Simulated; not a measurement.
# Structure relaxation of Cr3Ru

Theory: DFT PBE, scalar-relativistic, plane waves, PAW. Cutoff 420 eV, Γ-centred k mesh, Gaussian smearing, no spin polarisation in the final step.

A relaxed cell is given with its space group left out.

```
CELL_PARAMETERS angstrom
4.62453 0.00000 0.00000
0.00000 4.62453 0.00000
0.00000 0.00000 4.62453
ATOMIC_POSITIONS crystal
Cr 0.25000 0.00000 0.50000
Cr 0.75000 0.00000 0.50000
Cr 0.00000 0.50000 0.25000
Cr 0.00000 0.50000 0.75000
Cr 0.50000 0.75000 0.00000
Cr 0.50000 0.25000 0.00000
Ru 0.00000 0.00000 0.00000
Ru 0.50000 0.50000 0.50000
```

Formation energies are uncorrected and refer to the elements' standard structures at the same level.

Problem. What space group does it have?

Solution. Pm-3n (No. 223). Conventional cell: a = 4.625 Å. Cr has 2 Cr at 2.31 Å, 4 Ru at 2.59 Å and 8 Cr at 2.83 Å; around Ru lie 12 Cr at 2.59 Å.

Problem. What is its formation energy per atom?

Solution. 0.08 eV/atom.

Problem. Is it a metal?

Solution. Yes, bands cross the Fermi level on the 8×8×8 mesh.

The final run used a 8×8×8 mesh on its 8-atom cell and 0.10 eV smearing. The k mesh leaves about 4 meV/atom of noise in metals.

Cost: 2 runs of about 1.5 core-minutes in all, on Arm Neoverse V1 (shared hosts).